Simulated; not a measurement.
A run of the program is set up as follows.

Contents of input.yaml:

```yaml
crystal:
  lattice:
    - [4.982, 0.0, 0.0]
    - [0.0, 4.982, 0.0]
    - [0.0, 0.0, 6.963]
  atoms:
    - { symbol: Si, position: [0.79897, 0.20103, 0.75] }
    - { symbol: Si, position: [0.70103, 0.70103, 0.5] }
    - { symbol: Si, position: [0.20103, 0.79897, 0.25] }
    - { symbol: Si, position: [0.29897, 0.29897, 0.0] }
    - { symbol: O, position: [0.10347, 0.23989, 0.82187] }
    - { symbol: O, position: [0.26011, 0.60347, 0.07187] }
    - { symbol: O, position: [0.89653, 0.76011, 0.32187] }
    - { symbol: O, position: [0.73989, 0.39653, 0.57187] }
    - { symbol: O, position: [0.60347, 0.26011, 0.92813] }
    - { symbol: O, position: [0.76011, 0.89653, 0.67813] }
    - { symbol: O, position: [0.39653, 0.73989, 0.42813] }
    - { symbol: O, position: [0.23989, 0.10347, 0.17813] }
hamiltonian:
  xc: lda
  pseudopotentials: { kind: paw }
kpoints:
  mp_grid: { grid: [6, 6, 4] }
  band_path:
    path:
      - [[0.0, 0.0, 0.0], [0.0, 0.5, 0.0], [0.5, 0.5, 0.0], [0.0, 0.0, 0.0], [0.0, 0.0, 0.5], [0.0, 0.5, 0.5], [0.5, 0.5, 0.5], [0.0, 0.0, 0.5]]
      - [[0.0, 0.5, 0.0], [0.0, 0.5, 0.5]]
      - [[0.5, 0.5, 0.0], [0.5, 0.5, 0.5]]
    npoints: 10
scf:
  occupations: { method: fermi_dirac, width: 0.05 }
  n_extra_bands: 30
output:
  forces: true
  stress: true
  eigenvalues: true
  fatbands: false
  write_density: true
  write_potential: true
  elf: true
  volumetric_format: npy
```

Potentials or basis: built-in PAW.

Run with:

```sh
$ dft run input.yaml --threads 4 --pin off --max-ram 11264MiB --backend cpu --events-out ev --progress --plain --runs-dir out
```

Question: Predict the largest force.

Answer: 0.152 eV/Å.

Question: Estimate the pressure.

Answer: 0.0 GPa.

Question: What does it give for the band gap along the path?

Answer: 5.52 eV, direct.

Levels at the corners of the path, in eV from the valence-band top:
```tsv
point	band 29	band 30	band 31	band 32	band 33	band 34	band 35	band 36
Γ	-0.66	-0.27	-0.27	0.00	5.52	8.60	8.60	9.03
X	-0.66	-0.66	-0.47	-0.47	7.55	7.55	9.03	9.03
M	-0.61	-0.61	-0.56	-0.56	8.51	8.51	8.67	8.67
Γ	-0.66	-0.27	-0.27	0.00	5.52	8.60	8.60	9.03
Z	-0.52	-0.52	-0.40	-0.40	6.75	6.75	9.24	9.24
R	-0.95	-0.95	-0.16	-0.16	7.94	7.94	8.65	8.65
A	-0.64	-0.64	-0.64	-0.64	9.01	9.01	9.01	9.01
Z	-0.52	-0.52	-0.40	-0.40	6.75	6.75	9.24	9.24
X	-0.66	-0.66	-0.47	-0.47	7.55	7.55	9.03	9.03
R	-0.95	-0.95	-0.16	-0.16	7.94	7.94	8.65	8.65
M	-0.61	-0.61	-0.56	-0.56	8.51	8.51	8.67	8.67
A	-0.64	-0.64	-0.64	-0.64	9.01	9.01	9.01	9.01
```

Caveat: the pressure holds a Pulay correction of +0.7 GPa for the finite cutoff; the cell was measured hot, at 340 K; the PAW data sets come from PBE, with cores solved anew for the run's functional, which leaves a small shift of forces and pressure. Expect the measured gap to be larger: semilocal functionals such as LDA lack the derivative discontinuity.

Time and hardware: the LDA band structure behind this (12 atoms in its input) took 11 s (wall time) on 4 threads of Intel Xeon 6975P-C (Granite Rapids), with a peak memory of 0.98 GiB. The host was shared, and the program was a development build.
